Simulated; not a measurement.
# What internal relaxation does to the elastic constants of Ta$_{2}$C

Level of theory: DFT PBEsol, scalar-relativistic, plane waves, PAW. Settings: 420 eV plane-wave cutoff, Γ-centred 18×18×8 mesh, Fermi-Dirac smearing of 0.15 eV. No spin polarisation.

The cell, relaxed at this level:
```
Ta C
1.0
     3.09589    0.00000    0.00000
    -1.54794    2.68112    0.00000
     0.00000    0.00000    4.92017
Ta C
2 1
Direct
  0.33333 0.66667 0.25283
  0.66667 0.33333 0.74717
  0.00000 0.00000 0.00000
```

In a metal, frequencies and elastic constants depend on the k mesh and the smearing, soft modes and shear constants most. Spin–orbit coupling is left out, which can shift energies with elements as heavy as these.

Clamped-ion constants (GPa, Voigt order; atoms follow the strain homogeneously):
```
507.8 179.4 171.4 -53.0   0.0   0.0
179.4 507.8 171.4  53.0   0.0   0.0
171.3 171.3 547.4   0.0   0.0   0.0
-53.0  53.0   0.0 182.2   0.0   0.0
  0.0   0.0   0.0   0.0 182.2 -53.0
  0.0   0.0   0.0   0.0 -53.0 164.2
```

Task: What are the constants once the atoms relax in each strained cell?

Result:
C11 = 492.5, C12 = 164.6, C13 = 150.1, C14 = -49.3, C22 = 492.5, C23 = 150.1, C24 = 49.3, C33 = 517.4, C44 = 127.2, C55 = 127.2, C56 = -49.3, C66 = 163.9 GPa; the others vanish.
The Voigt shear modulus goes from 175.1 to 152.9 GPa and the Voigt bulk modulus from 289.7 to 270.2 GPa. Relaxation subtracts ΛᵀK⁻¹Λ/V, with Λ the forces that a strain puts on the atoms and K the zone-centre force constants. At a stable cell this can only lower the diagonal constants, and it acts only for strains that share their symmetry with an optical mode; elsewhere, and where the coupling is weak, the constants hardly move.

Timing: one of the runs behind this, the PBEsol elastic-constant run (3 atoms in its input), took 1.9 min of wall time on one thread of Intel Xeon Platinum 8488C (Sapphire Rapids), with a peak memory of 0.85 GiB. The command was `dft run input.yaml --threads 1 --pin off --max-ram 3072MiB --backend cpu --events-out ev --progress --plain --runs-dir out`. The host was shared, and the program was a development build.
